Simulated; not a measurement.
Input of a run:

File input.yaml:

```yaml
crystal:
  lattice:
    - [-2.018301, 2.018301, 4.901601]
    - [2.018301, -2.018301, 4.901601]
    - [2.018301, 2.018301, -4.901601]
  atoms:
    - { symbol: Yb, position: [0.012245, 0.006837, 0.017868], spin: 1.0 }
    - { symbol: Cu, position: [0.259935, 0.74281, 0.506221], spin: 0.6 }
    - { symbol: Cu, position: [0.753109, 0.234898, 0.493916], spin: 0.6 }
    - { symbol: Si, position: [0.373152, 0.379383, -0.000658] }
    - { symbol: Si, position: [0.615954, 0.633011, 0.005312] }
hamiltonian:
  xc: pbesol
  pseudopotentials: { kind: paw }
magnetization:
  spin_polarized: true
kpoints:
  mp_grid: { grid: [9, 9, 9] }
scf:
  occupations: { method: fermi_dirac, width: 0.05 }
output:
  forces: true
  stress: true
  eigenvalues: true
```

Potentials or basis: built-in PAW.

Launch:

```console
$ dft run input.yaml --threads 2 --pin off --max-ram 5632MiB --backend cpu --events-out ev --progress --plain --runs-dir out
```

(1) Estimate the pressure.

(2) Estimate the band gap on the k mesh.

Results:

(1) -4.5 GPa.

(2) none (metal or under the smearing width).

Caveat: spin-orbit coupling is left out, which moves the levels of the heavy elements; without U or exact exchange the f levels are misplaced, which can close gaps and shift moments and volumes; the PAW data sets come from PBE, with cores solved anew for the run's functional, which leaves a small shift of forces and pressure; the starting moments weren't kept.
